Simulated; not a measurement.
Sensitivity of the gradients in K2Ag4Se3 to the input

Cell: a COD entry.

Space group C2/m (No. 12); a = 17.7700, b = 4.4470, c = 11.8560 Å, β = 108.40°.

| site | Wyckoff | site symmetry | x | y | z |
| --- | --- | --- | --- | --- | --- |
| K1 | 4i | m | 0.1866 | 0.0000 | 0.3440 |
| K3 | 4i | m | 0.3344 | 0.0000 | 0.1610 |
| Ag5 | 4i | m | 0.5910 | 0.0000 | 0.0891 |
| Ag7 | 4i | m | 0.5921 | 0.0000 | 0.5171 |
| Ag9 | 4i | m | 0.0066 | 0.0000 | 0.8776 |
| Ag11 | 4i | m | 0.0171 | 0.0000 | 0.6298 |
| Se13 | 4i | m | 0.1615 | 0.0000 | 0.6161 |
| Se15 | 4i | m | 0.1446 | 0.0000 | 0.0403 |
| Se17 | 4i | m | 0.4659 | 0.0000 | 0.7223 |

One atom of each set is listed; the run and its k-mesh use a cell of 18 atoms with edges of 9.16, 9.16, 11.86 Å.

Reference run. Level of theory: DFT, PBE, plane waves and PAW, scalar-relativistic, 420 eV cutoff, Γ-centred 8×8×3 k-points, Fermi–Dirac smearing 0.05 eV.

Q: The input is changed as follows: `hamiltonian.xc`: pbe → pbesol; `kpoints.mp_grid.grid`: [8, 8, 3] → [4, 4, 2]; `basis.ecutwfc`: not typed → 200 eV. What happens to V_zz (10²¹ V/m²) and η?

A: 

```json
{"site": "K1", "V_zz reference": "0.53", "η reference": "0.05", "V_zz changed": "0.41", "η changed": "0.38"}
{"site": "K3", "V_zz reference": "-0.52", "η reference": "0.36", "V_zz changed": "-0.45", "η changed": "0.05"}
{"site": "Ag5", "V_zz reference": "12.53", "η reference": "0.70", "V_zz changed": "10.20", "η changed": "0.79"}
{"site": "Ag7", "V_zz reference": "10.86", "η reference": "0.49", "V_zz changed": "9.29", "η changed": "0.51"}
{"site": "Ag9", "V_zz reference": "-5.10", "η reference": "0.28", "V_zz changed": "-4.45", "η changed": "0.45"}
{"site": "Ag11", "V_zz reference": "6.62", "η reference": "0.63", "V_zz changed": "5.77", "η changed": "0.50"}
{"site": "Se13", "V_zz reference": "-16.08", "η reference": "0.62", "V_zz changed": "-15.83", "η changed": "0.73"}
{"site": "Se15", "V_zz reference": "-11.65", "η reference": "0.61", "V_zz changed": "-11.19", "η changed": "0.73"}
{"site": "Se17", "V_zz reference": "-22.0", "η reference": "0.36", "V_zz changed": "-20.6", "η changed": "0.48"}
```

The largest change of V_zz is on Ag5, from 12.53 to 10.20. In per cent, |V_zz| changes by -19 to -13 on Ag, -6 to -2 on Se (all sites that start above 2). Where |V_zz| stays above 0.1, η moves most on K1, from 0.05 to 0.38. At these positions the changed run has forces up to 0.7 eV/Å, so its atoms aren't at their own equilibrium. SCF iterations: 8 and 10. New warnings: cutoff below recommended. In the changed run the cutoff of 200 eV lies below the one recommended for these PAW files and the k-mesh is coarser than the standard one, so its values aren't converged ones.

On the reference run: The largest force is 0.3 eV/Å, so the atoms aren't at the calculated equilibrium and relaxing them would move these values. The run finds no gap above 0.1 eV (a metal, or nearly one), so the gradients can move by 10 % or more with the k-mesh. Without spin–orbit coupling (the program notes it for Ag) the gradients can shift by some per cent, and by up to a factor of two, as the program warns. Semilocal functionals make gaps too small and can close them, so the real compound need not be a metal.

Run times: of two timed runs behind this (inputs of 18 atoms), the shorter needed 13 s of wall time and the longer 1.9 min, on 4 threads of Arm Neoverse V1. Launch command: `dft run input.yaml --threads 4 --pin off --max-ram 8192MiB --backend cpu --events-out ev --progress --plain --runs-dir out`. The hosts were shared, so the times are rough. The program was a development build.
